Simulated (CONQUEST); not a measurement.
The system is HgS.

```
Hg S
1.0
     4.13778    0.00000    0.00000
     0.00000    4.13778    0.00000
     0.00000    0.00000    5.85170
Hg S
2 2
Direct
  0.00000 0.00000 0.00000
  0.50000 0.50000 0.50000
  0.00000 0.50000 0.25000
  0.50000 0.00000 0.75000
```

Measurements of this composition are mostly on another form, of space group No. 152.

```yaml
Program: CONQUEST 1.3
Task: single point
Functional: PBE
Potentials_or_basis: PseudoDojo NC PBE, DZ, grid cutoff 120 Ha
k_mesh: 7 × 7 × 5
Occupations: fermi-dirac, width 0.05 eV
Spin: no spin polarisation
```

On this cell: pressure 7.8 GPa; largest force zero by symmetry; band gap on the k mesh none (metal or under the smearing width).

The same run follows on a disturbed copy (atoms moved at random, drawn with an rms of 0.05 Å):

```xyz
4
Lattice="4.1378 0.0000 0.0000 0.0000 4.1378 0.0000 0.0000 0.0000 5.8517" Properties=species:S:1:pos:R:3 pbc="T T T"
Hg    2.0432    2.0817    2.9402
Hg    4.1121    0.0128    0.0143
S     0.0253    2.0659    1.4381
S     2.0942    4.1348    4.3639
```

Task: What does the disturbed cell give?

Result: The energy (extrapolated to zero smearing) moves by +5.8 meV/atom; pressure 8.0 GPa; largest force 0.330 eV/Å; band gap on the k mesh none (metal or under the smearing width).

Forces in eV/Å, atoms in the order of the input:
```
Hg   0.244 -0.102 -0.197
Hg   0.244 -0.102 -0.197
S   -0.243  0.106  0.196
S   -0.243  0.106  0.196
```

Caveats: the atomic basis is small; the basis of atomic orbitals isn't converged, which shifts pressures, moduli and gaps.

Timing: two timed runs behind this (PBE single point) needed 15 s of wall time each, on one thread of Intel Xeon 6975P-C (Granite Rapids). Launch command: `Conquest`. The hosts were shared with other jobs.
